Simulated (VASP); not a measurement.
# BeSe (F-43m) in VASP: single point with PBE

Aim: the single point of BeSe with PBE.

Everything below comes from runs of VASP 6.6.1. Logs are shortened: lines on timing, memory, paths and dates and some standing lists are left out, and cuts for length are marked.

### Step 1. The structure

It takes space group F-43m (No. 216, cubic). The conventional cell has a = 5.070 Å, b = 5.070 Å, c = 5.070 Å, α = 90.00°, β = 90.00°, γ = 90.00°. Se (site symmetry -43m) is surrounded by 4 Be at 2.20 Å. Around Be (site symmetry -43m) lie 4 Se at 2.20 Å.

### Step 2. Single point, PBE

Input file INCAR:

```
PREC = Accurate
ENCUT = 500
EDIFF = 1E-6
ISMEAR = 0
SIGMA = 0.02
LREAL = False
LASPH = True
NELM = 80
ALGO = Normal
ISIF = 2
LWAVE = False
LCHARG = False
GGA = PE
```

Input file KPOINTS:

```
regular mesh
0
Gamma
  5 5 5
```

Input file POSCAR:

```
BeSe
1.0
    0.0000000000      2.5350000000      2.5350000000
    2.5350000000      0.0000000000      2.5350000000
    2.5350000000      2.5350000000      0.0000000000
Se Be
1 1
Direct
    0.7500000000      0.7500000000      0.7500000000
    0.0000000000      0.0000000000      0.0000000000
```

Potentials or basis: VASP PAW PBE potentials, release 64 (Se_GW, Be_GW).

Run with:

```sh
cat potpaw_PBE.64/Se_GW/POTCAR potpaw_PBE.64/Be_GW/POTCAR > POTCAR
mpirun -np 1 vasp_std > vasp.out
```

OUTCAR:

```text
PREC = Accurate
   ENCUT = 500
   EDIFF = 1E-6
   ISMEAR = 0
   LREAL = False
   LASPH = True
   NELM = 80
   ISIF = 2
   GGA = PE

 ion  position               nearest neighbor table
   1  0.750  0.750  0.750-   2 2.20   2 2.20   2 2.20   2 2.20
   2  0.000  0.000  0.000-   1 2.20   1 2.20   1 2.20   1 2.20

  LATTYP: Found a face centered cubic cell.
 ALAT       =     5.0700000000

  Lattice vectors:

 A1 = (   0.0000000000,   2.5350000000,   2.5350000000)
 A2 = (   2.5350000000,   0.0000000000,   2.5350000000)
 A3 = (   2.5350000000,   2.5350000000,   0.0000000000)

Analysis of symmetry for initial positions (statically):
=====================================================================
 Subroutine PRICEL returns:
 Original cell was already a primitive cell.

 Routine SETGRP: Setting up the symmetry group for a
 face centered cubic supercell.

 Subroutine GETGRP returns: Found 24 space group operations
 (whereof 24 operations were pure point group operations)
 out of a pool of 48 trial point group operations.

The static configuration has the point symmetry T_d .

Analysis of symmetry for dynamics (positions and initial velocities):
=====================================================================
 Subroutine PRICEL returns:
 Original cell was already a primitive cell.

 Routine SETGRP: Setting up the symmetry group for a
 face centered cubic supercell.

 Subroutine GETGRP returns: Found 24 space group operations
 (whereof 24 operations were pure point group operations)
 out of a pool of 48 trial point group operations.

The dynamic configuration has the point symmetry T_d .

 Subroutine INISYM returns: Found 24 space group operations
 (whereof 24 operations are pure point group operations),
 and found     1 'primitive' translations

----------------------------------------------------------------------------------------

                                     Primitive cell

  volume of cell :      32.5810

  direct lattice vectors                    reciprocal lattice vectors
     0.000000000  2.535000000  2.535000000    -0.197238659  0.197238659  0.197238659
     2.535000000  0.000000000  2.535000000     0.197238659 -0.197238659  0.197238659
     2.535000000  2.535000000  0.000000000     0.197238659  0.197238659 -0.197238659

  length of vectors
     3.585031381  3.585031381  3.585031381     0.341627378  0.341627378  0.341627378

  position of ions in fractional coordinates (direct lattice)
     0.750000000  0.750000000  0.750000000
     0.000000000  0.000000000  0.000000000

  ion indices of the primitive-cell ions
   primitive index   ion index
                 1           1
                 2           2

----------------------------------------------------------------------------------------

 KPOINTS: regular mesh

Automatic generation of k-mesh.
 Grid dimensions read from file:
 generate k-points for:    5    5    5

 Generating k-lattice:

  Cartesian coordinates                     Fractional coordinates (reciprocal lattice)
    -0.039447732  0.039447732  0.039447732     0.200000000  0.000000000  0.000000000
     0.039447732 -0.039447732  0.039447732     0.000000000  0.200000000  0.000000000
     0.039447732  0.039447732 -0.039447732     0.000000000  0.000000000  0.200000000

  Length of vectors
     0.068325476  0.068325476  0.068325476

  Shift w.r.t. Gamma in fractional coordinates (k-lattice)
     0.000000000  0.000000000  0.000000000

 Subroutine IBZKPT returns following result:
 ===========================================

 Found     10 irreducible k-points:

 Following reciprocal coordinates:
            Coordinates               Weight
  0.000000  0.000000  0.000000      1.000000
  0.200000  0.000000  0.000000      8.000000
  0.400000  0.000000  0.000000      8.000000
  0.200000  0.200000  0.000000      6.000000
  0.400000  0.200000  0.000000     24.000000
 -0.400000  0.200000  0.000000     24.000000
 -0.200000  0.200000  0.000000     12.000000
  0.400000  0.400000  0.000000      6.000000
 -0.400000  0.400000  0.000000     12.000000
 -0.400000  0.400000  0.200000     24.000000
   k-points           NKPTS =     10   k-points in BZ     NKDIM =     10   number of bands    NBANDS=      8
   number of dos      NEDOS =    301   number of ions     NIONS =      2
   total plane-waves  NPLWV =  21952
   dimension x,y,z NGX =    28 NGY =   28 NGZ =   28
   dimension x,y,z NGXF=    56 NGYF=   56 NGZF=   56
   ions per type =               1   1
   NGX,Y,Z   is equivalent  to a cutoff of  12.98, 12.98, 12.98 a.u.
   NGXF,Y,Z  is equivalent  to a cutoff of  25.97, 25.97, 25.97 a.u.
 SYSTEM =  unknown system
   PREC   = accura    normal or accurate (medium, high low for compatibility)
   ISTART =      0    job   : 0-new  1-cont  2-samecut
   ICHARG =      2    charge: 1-file 2-atom 10-const
   ISPIN  =      1    spin polarized calculation?
   LNONCOLLINEAR =      F non collinear calculations
   LSORBIT =      F    spin-orbit coupling
   LASPH  =      T    aspherical Exc in radial PAW
   ENCUT  =  500.0 eV  36.75 Ry    6.06 a.u.   6.54  6.54  6.54*2*pi/ulx,y,z
   NELM   =     80;   NELMIN=  2; NELMDL= -5     # of ELM steps
   EDIFF  = 0.1E-05   stopping-criterion for ELM
   LREAL  =      F    real-space projection
   EDIFFG = 0.1E-04   stopping-criterion for IOM
   NSW    =      0    number of steps for IOM
   IBRION =     -1    ionic relax: 0-MD 1-quasi-New 2-CG
   NFREE  =      0    steps in history (QN), initial steepest desc. (CG)
   ISIF   =      2    stress and relaxation
   ISYM   =      2    0-nonsym 1-usesym 2-fastsym
   POTIM  = 0.5000    time-step for ionic-motion
   TEBEG  =    0.0;   TEEND  =   0.0 temperature during run
   PSTRESS=    0.0 pullay stress
   NELECT =       8.0000    total number of electrons
   NUPDOWN=      -1.0000    fix difference up-down
   EMIN   =  10.00;   EMAX   =-10.00  energy-range for DOS
   EFERMI =   0.00;   METHOD = LEGACY
   ISMEAR =     0;   SIGMA  =   0.02  broadening in eV -4-tet -1-fermi 0-gaus
   EFERMI_NEDOS =   21; number of points for ismear=-14 and -15
   IALGO  =     38    algorithm
   IMIX   =      4    mixing-type and parameters
     AMIX     =   0.40;   BMIX     =  1.00
     AMIX_MAG =   1.60;   BMIX_MAG =  1.00
  volume/ion in A,a.u.               =      16.29       109.93
  Fermi-wavevector in a.u.,A,eV,Ry     =   1.025141  1.937235 14.298549  1.050914
  Thomas-Fermi vector in A             =   2.158965
   LORBIT       =      0    0 simple, 1 ext, 2 COOP (PROOUT), +10 PAW based schemes
   GGA     = PE    functional components
   LHFCALC =     F    Hartree Fock is set to
   AEXX    =    0.0000 exact exchange contribution
   IVDW    =     0    specifies the selected vdW correction
   LEPSILON=     F    determine dielectric tensor
   LRPA    =     F    only Hartree local field effects (RPA)
 non-spin polarized calculation
 Gauss-broadening in eV      SIGMA  =   0.02
  energy-cutoff  :      500.00
  volume of cell :       32.58
 maximum number of plane-waves:       869
 NGX is ok and might be reduce to    28
   NGX = 13   NGY = 13   NGZ = 13

 number of electron       8.0000001 magnetization

 Free energy of the ion-electron system (eV)
  ---------------------------------------------------
  ext. energy  EPLUGINS =         0.00000000
  ---------------------------------------------------
  free energy    TOTEN  =        -8.75343463 eV

  energy without entropy =       -8.75343463  energy(sigma->0) =       -8.75343463

 E-fermi :   3.5546     XC(G=0):  -9.6048

 val. band max:        3.4363325151   @ k =   0.0000   0.0000   0.0000
 cond. band min:       6.2107869513   @ k =   0.4000   0.4000   0.0000
 fundamental gap:      2.7744544362
 Fermi energy:         3.5545876380

 k-point     1 :       0.0000    0.0000    0.0000
  band No.  band energies     occupation
      1     -10.6578      2.00000
      2       3.4363      2.00000
      3       3.4363      2.00000
      4       3.4363      2.00000
      5       8.1053      0.00000
      6       8.4299      0.00000
      7       8.4299      0.00000
      8       8.4299      0.00000

 k-point     2 :       0.2000    0.0000    0.0000
  band No.  band energies     occupation
      1     -10.2517      2.00000
      2       0.7372      2.00000
      3       2.9452      2.00000
      4       2.9452      2.00000
      5       8.0857      0.00000
      6       9.1800      0.00000
      7       9.1800      0.00000
      8      11.1907      0.00000

 k-point     3 :       0.4000    0.0000    0.0000
  band No.  band energies     occupation
      1      -9.3893      2.00000
      2      -2.1107      2.00000
      3       2.3724      2.00000
      4       2.3724      2.00000
      5       7.9340      0.00000
      6       9.4481      0.00000
      7       9.4481      0.00000
      8      13.4656      0.00000

 k-point     4 :       0.2000    0.2000    0.0000
  band No.  band energies     occupation
      1     -10.1160      2.00000
      2       1.1568      2.00000
      3       2.1057      2.00000
      4       2.1057      2.00000
      5       7.4828      0.00000
      6       9.7839      0.00000
      7      10.6748      0.00000
      8      10.6748      0.00000

 k-point     5 :       0.4000    0.2000    0.0000
  band No.  band energies     occupation
      1      -9.3787      2.00000
      2      -1.1758      2.00000
      3       1.2300      2.00000
      4       1.5462      2.00000
      5       7.6991      0.00000
      6      10.2612      0.00000
      7      10.9026      0.00000
      8      11.4940      0.00000

 k-point     6 :      -0.4000    0.2000    0.0000
  band No.  band energies     occupation
      1      -9.0010      2.00000
      2      -2.0696      2.00000
      3       0.4368      2.00000
      4       1.8140      2.00000
      5       8.1288      0.00000
      6      10.6130      0.00000
      7      10.8655      0.00000
      8      13.5829      0.00000

 k-point     7 :      -0.2000    0.2000    0.0000
  band No.  band energies     occupation
      1      -9.6702      2.00000
      2      -0.5811      2.00000
      3       0.8966      2.00000
      4       2.6693      2.00000
      5       8.8688      0.00000
      6       9.8059      0.00000
      7      10.2806      0.00000
      8      11.4778      0.00000

 k-point     8 :       0.4000    0.4000    0.0000
  band No.  band energies     occupation
      1      -8.9574      2.00000
      2      -1.4335      2.00000
      3       0.7946      2.00000
      4       0.7946      2.00000
      5       6.2108      0.00000
      6       7.8535      0.00000
      7      14.4321      0.00000
      8      14.4321      0.00000

 k-point     9 :      -0.4000    0.4000    0.0000
  band No.  band energies     occupation
      1      -8.6926      2.00000
      2      -1.5766      2.00000
      3      -0.5179      2.00000
      4       0.9163      2.00000
      5       6.8752      0.00000
      6       9.3710      0.00000
      7      13.9546      0.00000
      8      14.2724      0.00000

 k-point    10 :      -0.4000    0.4000    0.2000
  band No.  band energies     occupation
      1      -8.8235      2.00000
      2      -1.4052      2.00000
      3      -0.3108      2.00000
      4       0.6606      2.00000
      5       8.9646      0.00000
      6       9.9570      0.00000
      7      10.7148      0.00000
      8      13.8088      0.00000

------------------------ aborting loop because EDIFF is reached ----------------------------------------

  FORCE on cell =-STRESS in cart. coord.  units (eV):
  Direction    XX          YY          ZZ          XY          YZ          ZX
  --------------------------------------------------------------------------------------
  -------------------------------------------------------------------------------------
  Total        1.1717290      1.1717290      1.1717290      0.0000000      0.0000000      0.0000000
  in kB       57.6200844     57.6200844     57.6200844      0.0000000      0.0000000      0.0000000
  external PRESSURE =      57.6200844 kB  Pullay stress =       0.0000000 kB

 VOLUME and BASIS-vectors are now :
 -----------------------------------------------------------------------------
  energy-cutoff  :      500.00
  volume of cell :       32.58
      direct lattice vectors                 reciprocal lattice vectors
     0.000000000  2.535000000  2.535000000    -0.197238659  0.197238659  0.197238659
     2.535000000  0.000000000  2.535000000     0.197238659 -0.197238659  0.197238659
     2.535000000  2.535000000  0.000000000     0.197238659  0.197238659 -0.197238659

 POSITION                                       TOTAL-FORCE (eV/Angst)
 -----------------------------------------------------------------------------------
      3.80250      3.80250      3.80250         0.000000      0.000000      0.000000
      0.00000      0.00000      0.00000        -0.000000     -0.000000     -0.000000
 -----------------------------------------------------------------------------------
    total drift:                               -0.000000     -0.000000     -0.000000

  FREE ENERGIE OF THE ION-ELECTRON SYSTEM (eV)
  ---------------------------------------------------
  free  energy   TOTEN  =        -8.7534346281 eV

  energy  without entropy=       -8.7534346281  energy(sigma->0) =       -8.75343463
```

It took 4.1 s on 1 thread of Intel Xeon 6975P-C (Granite Rapids), shared host; peak memory 0.15 GiB.

Results:

```
Free energy            : -8.7534 eV
Pressure               : 5.8 GPa
Band gap on the k mesh : 2.77 eV, indirect (least direct gap 4.67 eV)
```

Caveat: the k mesh is coarse (spacing up to 0.43 Å⁻¹), so the values aren't converged; an odd mesh through Γ misses points on the zone boundary, where band edges often lie.

### Step 3. For comparison

An earlier run on the cell as given: functional PBE; potentials or basis VASP PAW PBE potentials, release 64 (Se, Be); cutoff 520 eV; k mesh 9 × 9 × 9; occupations fermi-dirac, width 0.05 eV; no spin polarisation.

* Pressure: 5.6 GPa
* Band gap on the k mesh: 2.61 eV, indirect (least direct gap 4.69 eV)
